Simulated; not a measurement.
Runs of the program on Na. It takes space group Im-3m (No. 229, cubic). The conventional cell has a = 4.282 Å, b = 4.282 Å, c = 4.282 Å, α = 90.00°, β = 90.00°, γ = 90.00°. Around Na (site symmetry m-3m) lie 8 Na at 3.71 Å.

| level | pressure (GPa) |
| --- | --- |
| PBE | -0.4 |
| r2SCAN | -0.3 |
| LDA | -1.1 |
| PBEsol | (a) |

Alike in all rows: task band structure; potentials or basis all-electron LAPW, scalar-relativistic; no spin polarisation; cell as given; k mesh 9 × 9 × 9; cutoff (eV) 75; smearing fermi-dirac 0.05 eV; basis error allowed 0.001 eV/atom.

Question: Estimate the missing entries.

Answer: (a) -0.5.

Run times: 4 timed runs behind this took 1.1 to 1.5 s of wall time each, on one thread of Intel Xeon Platinum 8488C (Sapphire Rapids). The hosts were shared, and the program was a development build.
